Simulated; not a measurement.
**NbCl4 (database structure): how the settings move a single-point run**

Aim: see which settings change the result for NbCl4 (database structure), by how much, and at what cost.

Program: an electronic-structure code. Level of theory: reference: DFT r2SCAN, plane waves, PAW, scalar-relativistic, no spin polarisation. These are calculated values, not measurements.

**1. The system as given**

The structure is monoclinic, space group C2/m (No. 12). Conventional cell: a = 11.920 Å, b = 6.879 Å, c = 8.207 Å, α = 90.00°, β = 131.56°, γ = 90.00°. Cl (site symmetry m) has 2 Nb at 2.43 Å as nearest neighbours. Cl (site symmetry 1) is surrounded by 1 Nb at 2.31 Å. Cl (site symmetry m) has 2 Nb at 2.44 Å as nearest neighbours. Nb (site symmetry 2) has 6 Cl at 2.31 to 2.44 Å as nearest neighbours.

As a file:

```cif
data_structure
_symmetry_space_group_name_H-M 'P 1'
_symmetry_Int_Tables_number 1
_cell_length_a 6.8790
_cell_length_b 6.8814
_cell_length_c 7.0575
_cell_angle_alpha 107.873
_cell_angle_beta 60.833
_cell_angle_gamma 119.989
_cell_volume 251.78
loop_
_atom_site_label
_atom_site_type_symbol
_atom_site_fract_x
_atom_site_fract_y
_atom_site_fract_z
_atom_site_occupancy
Cl1 Cl 0.66734 0.19182 0.85714 1
Cl2 Cl 0.33266 0.80818 0.14286 1
Cl3 Cl 0.26673 0.74410 0.69806 1
Cl4 Cl 0.22069 0.25590 0.30194 1
Cl5 Cl 0.73327 0.25590 0.30194 1
Cl6 Cl 0.77931 0.74410 0.69806 1
Cl7 Cl 0.21320 0.24133 0.81493 1
Cl8 Cl 0.78680 0.75867 0.18507 1
Nb1 Nb 0.22198 0.00000 0.00000 1
Nb2 Nb 0.77802 0.00000 0.00000 1
```

**2. The reference run**

input.yaml reads:

```yaml
crystal:
  lattice:
    - [0.0, 6.879013, 0.0]
    - [3.953905, -3.439507, 4.459835]
    - [4.25292, 3.439507, -4.459835]
  atoms:
    - { symbol: Cl, position: [0.66734, 0.19182, 0.85714] }
    - { symbol: Cl, position: [0.33266, 0.80818, 0.14286] }
    - { symbol: Cl, position: [0.26673, 0.7441, 0.69806] }
    - { symbol: Cl, position: [0.22069, 0.2559, 0.30194] }
    - { symbol: Cl, position: [0.73327, 0.2559, 0.30194] }
    - { symbol: Cl, position: [0.77931, 0.7441, 0.69806] }
    - { symbol: Cl, position: [0.2132, 0.24133, 0.81493] }
    - { symbol: Cl, position: [0.7868, 0.75867, 0.18507] }
    - { symbol: Nb, position: [0.22198, 0.0, 0.0] }
    - { symbol: Nb, position: [0.77802, 0.0, 0.0] }
  symmetry: { tolerance: 0.0003 }
kpoints:
  mp_grid: { grid: [4, 4, 4], shift: [0, 0, 0] }
magnetization:
  spin_polarized: false
scf:
  occupations: { method: methfessel_paxton, width: 0.0188 }
hamiltonian:
  pseudopotentials: { kind: paw }
  xc: r2scan
basis:
  ecutwfc: 500
output:
  forces: true
  stress: true
  eigenvalues: true
  write_density: true
  write_potential: true
  elf: true
  volumetric_format: npy
```

Started as:

```
$ dft run input.yaml --threads 1 --pin off --max-ram 2560MiB --backend cpu --events-out ev --progress --plain --runs-dir out
```

What it wrote, shortened:

```text
Warning: RAYON_NUM_THREADS=1 ignored (pool sized by the plan → 1); use --threads N
[...]
Pseudopotentials: kind: paw
Pseudopotential: Cl, paw, valence charge 7, recommended cutoff 500 eV (meta_gga), Cl.paw
Pseudopotential: Nb, paw, valence charge 13, recommended cutoff 500 eV (meta_gga), Nb.paw
Functional definition: r2SCAN
[...]
Crystal: 10 atoms, lattice volume = 251.779 Å³
Basis set: ecut = 500 eV, 6423 PW (Γ), exchange–correlation on 216×216×216 points (64 copies of the dense FFT grid, shifted against one another)
Bands: 51, of which v1, the nominal top of the filled ones, is band 41 counted from 1 (40 counted from 0)
Symmetry: 4 space group operations
Space group: C2/m (ITA 12), of the structure as read, at distance tolerance 1.9e-3 Å
k-points: 24 of 64
[...]
SCF iter   1: F=—  HF=-17810.667914 eV  |F-HF|=—  |Δ(HF+E_count)|=         —  Δρ=8.53e-3  dr2=3.72e-1  dr2_τ=1.39e-1  ethr=1.77e-3  ⟨swp⟩=8.4  Hψ=5033  notcnv=0
[...]
SCF iter   7: F=-17810.659563 eV  HF=-17810.659563 eV  |F-HF|=1.59e-8  |Δ(HF+E_count)|=   4.84e-7  S|Δr|=    0.00e0  Δρ=4.37e-6  dr2=6.96e-8  dr2_τ=5.28e-9  ethr=1.22e-10  ⟨swp⟩=17.8  Hψ=8806  notcnv=0
[...]
SCF converged after 7 iterations
Stability not checked: this state was not tested for a lower state beside it, because cold or Methfessel-Paxton smearing, or corrected tetrahedra, fill the levels in a way that the test cannot read (fill_not_monotonic; see scf.lower_state_search)
Free energy (F): -17810.659563 eV
[...]
E sigma→0 (E₀):  -17810.659563 eV
Fermi energy:    4.648451 eV
Step filling:    the computed levels leave a gap of 1.0893 eV = 57.9 smearing widths at the electron count; against every level under it full and every level over it empty, smearing changes F+E_penalty+E_count by +0.00e0 meV and its σ→0 estimate by +0.00e0 meV
[...]
--- Forces (eV/Å), atoms counted from 1 ---
  atom   1  Cl     0.10427883    -0.00000009     1.65497599
  atom   2  Cl    -0.10427883     0.00000009    -1.65497599
  atom   3  Cl    -0.11150100    -0.09193692     0.03597771
  atom   4  Cl     0.11150100    -0.09193691    -0.03597772
  atom   5  Cl     0.11150100     0.09193692    -0.03597771
  atom   6  Cl    -0.11150100     0.09193691     0.03597772
  atom   7  Cl     0.00663729     0.00000000    -0.07676647
  atom   8  Cl    -0.00663729    -0.00000000     0.07676647
[...]
--- Stress (GPa, compression-positive) ---
        1.152164      -0.000000       0.120311
       -0.000000       2.276056      -0.000000
        0.120310      -0.000000       3.297871
  P = ⅓ Tr σ = 2.2420 GPa (22.420 kbar)
--- Band table (eV; the first three rows and the last of 24) ---
[...]
```

Run time: 22 s. Hardware: 1 thread of Intel Xeon 6975P-C (Granite Rapids), shared host; peak memory 1.3 GiB.

**3. Variant: symmetry.detect false, lower_state_search standard, tolerance left out**

input.yaml, as its differences from that of step 2:

```diff
@@ -16,3 +16,3 @@
     - { symbol: Nb, position: [0.77802, 0.0, 0.0] }
-  symmetry: { tolerance: 0.0003 }
+  symmetry: { detect: false }
 kpoints:
@@ -23,2 +23,3 @@
   occupations: { method: methfessel_paxton, width: 0.0188 }
+  lower_state_search: standard
 hamiltonian:
@@ -32,5 +33 @@
   eigenvalues: true
-  write_density: true
-  write_potential: true
-  elf: true
-  volumetric_format: npy
```

Started as:

```
$ dft run input.yaml --threads 1 --pin off --max-ram 2560MiB --backend cpu --events-out ev --progress --plain --runs-dir out
```

What it wrote, shortened:

```text
Warning: RAYON_NUM_THREADS=1 ignored (pool sized by the plan → 1); use --threads N
[...]
[... 4 set-up lines as earlier in the session ...]
[...]
Crystal: 10 atoms, lattice volume = 251.779 Å³
Basis set: ecut = 500 eV, 6423 PW (Γ), exchange–correlation on 216×216×216 points (64 copies of the dense FFT grid, shifted against one another)
Bands: 51, of which v1, the nominal top of the filled ones, is band 41 counted from 1 (40 counted from 0)
Symmetry: 1 space group operations
k-points: 36 of 64 (time reversal used)
[...]
SCF iter   1: F=—  HF=-17810.667871 eV  |F-HF|=—  |Δ(HF+E_count)|=         —  Δρ=8.53e-3  dr2=3.72e-1  dr2_τ=1.39e-1  ethr=1.77e-3  ⟨swp⟩=8.1  Hψ=7553  notcnv=0
[...]
Fermi energy:    4.648436 eV
Step filling:    the computed levels leave a gap of 1.0893 eV = 57.9 smearing widths at the electron count; against every level under it full and every level over it empty, smearing changes F+E_penalty+E_count by +0.00e0 meV and its σ→0 estimate by +0.00e0 meV
[...]
--- Forces (eV/Å), atoms counted from 1 ---
  atom   1  Cl     0.10428072     0.00001976     1.65497051
  atom   2  Cl    -0.10428067     0.00001625    -1.65497059
  atom   3  Cl    -0.11158969    -0.09193448     0.03598568
  atom   4  Cl     0.11158966    -0.09193452    -0.03598575
  atom   5  Cl     0.11150491     0.09194358    -0.03597707
  atom   6  Cl    -0.11150504     0.09194363     0.03597735
  atom   7  Cl     0.00663979     0.00000651    -0.07676655
  atom   8  Cl    -0.00663980     0.00000345     0.07676635
[...]
--- Stress (GPa, compression-positive) ---
        1.152394       0.000000       0.120310
        0.000000       2.276154       0.000007
        0.120309       0.000007       3.297942
  P = ⅓ Tr σ = 2.2422 GPa (22.422 kbar)
--- Band table (eV; the first three rows and the last of 36) ---
[...]
```

Run time: 36 s. Hardware: 1 thread of Intel Xeon 6975P-C (Granite Rapids), shared host; peak memory 1.3 GiB.

The changed input (use of symmetry and search for lower states) leaves the energy the same to the digits printed.

**4. Changed: symmetry.detect false, hubbard.sites [{species: Nb, l: d, u_eff: 4.0}], hubbard.double_counting fll, tolerance left out**

input.yaml, as its differences from that of step 2:

```diff
@@ -16,3 +16,3 @@
     - { symbol: Nb, position: [0.77802, 0.0, 0.0] }
-  symmetry: { tolerance: 0.0003 }
+  symmetry: { detect: false }
 kpoints:
@@ -26,2 +26,3 @@
   xc: r2scan
+  hubbard: { sites: [{ species: Nb, l: d, u_eff: 4.0 }], double_counting: fll }
 basis:
```

Started as:

```
$ dft run input.yaml --threads 1 --pin off --max-ram 2560MiB --backend cpu --events-out ev --progress --plain --runs-dir out
```

What it wrote:

```text
Warning: RAYON_NUM_THREADS=1 ignored (pool sized by the plan → 1); use --threads N
Cl: projections on atomic orbitals take those of the free atom [Ne] 3s2 3p5, of charge +0.00 (hamiltonian.pseudopotentials.projection_atoms); the dataset's partial waves leave at most 2.1e-7 of an orbital's norm unspanned inside its sphere
Nb: projections on atomic orbitals take those of the free atom [Ar 3d10] 4s2 4p6 4d4 5s1, of charge +0.00 (hamiltonian.pseudopotentials.projection_atoms); the dataset's partial waves leave at most 4.9e-6 of an orbital's norm unspanned inside its sphere
Engine: dft, x86_64-unknown-linux-gnu
[... 4 set-up lines as earlier in the session ...]
  parameter k0 = 0.174
  parameter k1 = 0.065
  parameter a1 = 4.9479
  exchange = r2scan_x(k0 = k0, k1 = k1, a1 = a1)
  correlation = r2scan_c
Crystal: 10 atoms, lattice volume = 251.779 Å³
Basis set: ecut = 500 eV, 6423 PW (Γ), exchange–correlation on 216×216×216 points (64 copies of the dense FFT grid, shifted against one another)
Bands: 51, of which v1, the nominal top of the filled ones, is band 41 counted from 1 (40 counted from 0)
[... 1 set-up line as earlier in the session ...]
k-points: 36 of 64 (time reversal used)
Non-local potential: Cl, projectors of the file, l = 0: 2, l = 1: 2, l = 2: 2
Non-local potential: Nb, projectors of the file, l = 0: 3, l = 1: 2, l = 2: 2, l = 3: 1
PAW form: soft (Blöchl's): semilocal exchange-correlation on the pseudo side does not see the compensation charge
PAW frozen core: Cl, regenerated for the run's functional (the file was generated under x = pbe(κ = 0.804, μ = 0.2195149727645171), c = pbe(β = 0.06672455060314922))
PAW frozen core: Nb, regenerated for the run's functional (the file was generated under x = pbe(κ = 0.804, μ = 0.2195149727645171), c = pbe(β = 0.06672455060314922))
PAW one-centre angular grid: Cl, 302 points (default); XC on 160 Gauss nodes
PAW one-centre angular grid: Nb, 590 points (default); XC on 160 Gauss nodes
Initial density: superposition of atomic densities (chi_scale 0.1, normalization cell, long waves of neutral atoms under a Hubbard term (reshape's long-wave potential 0.13 eV rms, cloud 2.66 Å wide))
Initial wavefunctions: pseudopotential atomic-orbital guess
Functional: x = r2scan, c = r2scan; τ floored in thin density (d = 2e-4 eV/Å³)
SCF iter   1: F=—  HF=-17803.347986 eV  |F-HF|=—  |Δ(HF+E_count)|=         —  Δρ=4.50e-2  dr2=1.33e1  dr2_τ=4.22e-1  ethr=3.10e-3  ⟨swp⟩=8.5  Hψ=7653  notcnv=0
preconditioner: auto → Resta (q_TF=auto, 2.263 Å⁻¹)  ε∞=5.3  [insulator: Δε(μ)=0.990 eV  Ē_g=9.170 eV  σ=0.019 eV  W_gap=1.00  n_scr=48 (ndim 8)  ℏωp=19.0 eV  f_vac=0.043  D(μ)=-0.00/eV (n_scr^D=0)  ε∞_Penn≈5.3]
SCF iter   2: F=—  HF=-17801.753841 eV  |F-HF|=—  |Δ(HF+E_count)|=    1.59e0  S|Δr|=    0.00e0  Δρ=2.26e-2  dr2=1.35e0  dr2_τ=2.54e-1  ethr=3.10e-3  ⟨swp⟩=3.0  Hψ=3642  notcnv=0  defer=40
SCF iter   3: F=—  HF=-17801.947291 eV  |F-HF|=—  |Δ(HF+E_count)|=   1.93e-1  S|Δr|=    0.00e0  Δρ=1.21e-2  dr2=3.17e-1  dr2_τ=2.67e-2  ethr=1.65e-3  ⟨swp⟩=2.9  Hψ=3798  notcnv=0  defer=40
SCF iter   4: F=—  HF=-17802.065203 eV  |F-HF|=—  |Δ(HF+E_count)|=   1.18e-1  S|Δr|=    0.00e0  Δρ=5.23e-3  dr2=7.96e-2  dr2_τ=1.34e-3  ethr=3.87e-4  ⟨swp⟩=2.1  Hψ=2254  notcnv=0  defer=40
SCF iter   5: F=—  HF=-17802.081269 eV  |F-HF|=—  |Δ(HF+E_count)|=   1.61e-2  S|Δr|=    0.00e0  Δρ=1.13e-3  dr2=4.41e-3  dr2_τ=1.51e-4  ethr=9.70e-5  ⟨swp⟩=2.5  Hψ=3844  notcnv=0  defer=36
SCF iter   6: F=—  HF=-17802.082438 eV  |F-HF|=—  |Δ(HF+E_count)|=   1.17e-3  S|Δr|=    0.00e0  Δρ=1.80e-4  dr2=1.48e-4  dr2_τ=1.03e-5  ethr=5.37e-6  ⟨swp⟩=2.0  Hψ=2917  notcnv=0  defer=36
SCF iter   7: F=—  HF=-17802.082471 eV  |F-HF|=—  |Δ(HF+E_count)|=   3.27e-5  S|Δr|=    0.00e0  Δρ=3.75e-5  dr2=7.29e-6  dr2_τ=7.04e-7  ethr=1.80e-7  ⟨swp⟩=2.0  Hψ=3272  notcnv=0  defer=36
SCF iter   8: F=—  HF=-17802.082336 eV  |F-HF|=—  |Δ(HF+E_count)|=   1.35e-4  S|Δr|=    0.00e0  Δρ=1.33e-5  dr2=1.13e-6  dr2_τ=8.25e-8  ethr=8.89e-9  ⟨swp⟩=2.0  Hψ=2637  notcnv=0  defer=36
SCF iter   9: F=—  HF=-17802.082336 eV  |F-HF|=—  |Δ(HF+E_count)|=   2.81e-7  S|Δr|=    0.00e0  Δρ=1.14e-5  dr2=8.37e-7  dr2_τ=7.79e-8  ethr=1.38e-9  ⟨swp⟩=2.0  Hψ=2670  notcnv=0  defer=36
SCF iter  10: F=-17802.082336 eV  HF=-17802.082336 eV  |F-HF|=8.60e-9  |Δ(HF+E_count)|=   6.56e-8  S|Δr|=    0.00e0  Δρ=3.74e-6  dr2=6.82e-8  dr2_τ=7.11e-9  ethr=1.22e-10  ⟨swp⟩=18.4  Hψ=13435  notcnv=0
SCF 1 converged in 10 iterations: F = -17802.082336 eV  dr2 = 6.82e-8
SCF converged after 10 iterations
Stability not checked: this state was not tested for a lower state beside it, because cold or Methfessel-Paxton smearing, or corrected tetrahedra, fill the levels in a way that the test cannot read (fill_not_monotonic; see scf.lower_state_search)
Free energy (F): -17802.082336 eV
Harris-Foulkes:  -17802.082336 eV  (|F-HF|=8.60e-9)
Internal energy: -17802.082336 eV  (E = F + TS)
E sigma→0 (E₀):  -17802.082336 eV
Fermi energy:    4.544316 eV
Step filling:    the computed levels leave a gap of 2.1456 eV = 114.1 smearing widths at the electron count; against every level under it full and every level over it empty, smearing changes F+E_penalty+E_count by +0.00e0 meV and its σ→0 estimate by +0.00e0 meV
--- Per-component energies (eV) ---
  E_band       = -720.707056
  E_kinetic    = 2071.198520
  E_local      = -5539.558506  (includes V_loc(G=0)·N_el)
  E_nonlocal   = 459.494472
  E_hartree    = 1960.975246
  E_xc         = -1171.496692
  E_vxc        = -1547.993091  (∫ρ·V_xc dr)
  E_hubbard    = 8.364533  (on-site DFT+U / exact-exchange correction)
  E_vhub       = 2.577352  (the Hubbard potential's part of the band-sum identity)
  E_paw        = -11509.179395  (= ΣΔE_a)
  E_vpaw       = -173.523018  (= ΣTr[D̂ρ^β])
  E_aug_tail   = 0.000307  (compensation charges beyond the density's cutoff)
  E_vtau       = 85.137686  (kinetic-family band-sum trace: ∫τ·v_τ [+ j·A + Jᵃ·Aᵃ] dr)
  E_ewald      = -4080.404704
  E_core_change = -1.476116  (= ΣΔE_core)
  E_smearing   = -0.000000  (= −TS)
  E_closure    = 0.000000  (closes the sum)
  Σ components = -17802.082336   (vs F -17802.082336, Δ=0.00e0)
--- Forces (eV/Å), atoms counted from 1 ---
  atom   1  Cl     0.11177999    -0.00000901     1.74297094
  atom   2  Cl    -0.11178001    -0.00001258    -1.74297092
  atom   3  Cl    -0.39691257    -0.08155841     0.05657202
  atom   4  Cl     0.39691252    -0.08155847    -0.05657212
  atom   5  Cl     0.39697049     0.08155032    -0.05657804
  atom   6  Cl    -0.39697057     0.08155036     0.05657813
  atom   7  Cl     0.02430636    -0.00001918     0.15201586
  atom   8  Cl    -0.02430636    -0.00002222    -0.15201599
  atom   9  Nb     0.00000009    -1.15852765     0.00000053
  atom  10  Nb     0.00000002     1.15858524    -0.00000056
  max |Σ_I F_I| component: 2.16e-5 eV/Å
--- Stress (GPa, compression-positive) ---
        2.828180       0.000000       0.053409
        0.000000       3.214661       0.000008
        0.053408       0.000008       4.022781
  P = ⅓ Tr σ = 3.3552 GPa (33.552 kbar)
--- Band table (eV; the first three rows and the last of 36) ---
  k-point 0: bands = ["-54.1827", "-54.1544", "-29.7115", "-29.6835", "-29.5479", "-29.3881", "-29.3256", "-29.2147", "-12.6740", "-12.1269", "-11.8649", "-11.6760", "-11.2154", "-11.0507", "-10.8762", "-10.6204", "-1.8718", "-1.8695", "-0.9556", "-0.9430", "-0.8899", "-0.7088", "-0.6369", "-0.5397", "-0.5112", "-0.3579", "0.1810", "0.5899", "0.9317", "1.3392", "1.3881", "1.5470", "1.6412", "2.0026", "2.1160", "2.2659", "2.2972", "2.3825", "2.5772", "2.8509", "3.4458", "5.6170", "5.6226", "6.0569", "6.2973", "6.6952", "8.0995", "8.1966", "8.3046", "8.6252", "10.3420"]
  k-point 1: bands = ["-54.1827", "-54.1545", "-29.7115", "-29.6835", "-29.5479", "-29.3881", "-29.3256", "-29.2147", "-12.6462", "-12.1312", "-11.8698", "-11.6817", "-11.1987", "-11.0373", "-10.9247", "-10.6408", "-1.8452", "-1.8193", "-0.9361", "-0.9252", "-0.8050", "-0.5772", "-0.5008", "-0.4632", "-0.4432", "-0.2461", "0.1961", "0.5974", "0.9841", "1.1883", "1.3188", "1.3873", "1.4489", "1.6621", "2.0401", "2.1823", "2.1910", "2.2545", "2.4704", "2.8652", "3.4584", "5.6327", "5.6964", "6.0677", "6.3993", "6.6763", "8.0879", "8.1985", "8.3007", "8.6006", "10.9379"]
  k-point 2: bands = ["-54.1827", "-54.1545", "-29.7115", "-29.6835", "-29.5479", "-29.3881", "-29.3256", "-29.2147", "-12.6163", "-12.1365", "-11.8750", "-11.6868", "-11.1793", "-11.0225", "-10.9772", "-10.6626", "-1.8313", "-1.7971", "-0.9172", "-0.8587", "-0.5610", "-0.5485", "-0.3958", "-0.3237", "-0.2507", "-0.1840", "0.2000", "0.6074", "0.9520", "1.0709", "1.1016", "1.1821", "1.2323", "1.4711", "1.8060", "2.0915", "2.2027", "2.2377", "2.3021", "2.8787", "3.4633", "5.6407", "5.7711", "6.0776", "6.4781", "6.6563", "8.0926", "8.2086", "8.3054", "8.5787", "11.9241"]
  k-point 35: bands = ["-54.1807", "-54.1558", "-29.7087", "-29.6857", "-29.5009", "-29.3774", "-29.3357", "-29.2651", "-12.2905", "-12.2570", "-12.1050", "-11.6832", "-11.2039", "-11.0933", "-10.7828", "-10.7230", "-1.4976", "-1.3924", "-1.3074", "-0.8930", "-0.6551", "-0.5858", "-0.4694", "-0.3106", "-0.2711", "-0.2156", "0.0736", "0.1817", "0.4389", "1.2239", "1.3177", "1.5744", "1.6110", "1.7475", "2.0077", "2.0121", "2.0911", "2.1743", "2.3161", "2.6225", "3.0087", "5.7689", "5.9494", "6.2367", "6.3480", "6.6875", "7.2733", "8.2464", "8.4669", "8.7527", "11.9678"]
Occupation matrices written to <dir>
```

It took 55 s on 1 thread of Intel Xeon 6975P-C (Granite Rapids), shared host; peak memory 1.6 GiB.

Changing the use of symmetry and Hubbard U moves the energy by +857.7 meV/atom, and the pressure goes from 2.2 to 3.4 GPa, the gap on the mesh goes from 1.09 to 2.15 eV and the largest force goes from 1.66 to 1.75 eV/Å. The U term adds an energy of its own, so the shift says nothing about which run is better. U shifts the shell's levels, filled ones down and empty ones up, which widens the gap here. Cost: 10 SCF cycles against 7, 55 s against 22 s.

[end of part 1 of 2]
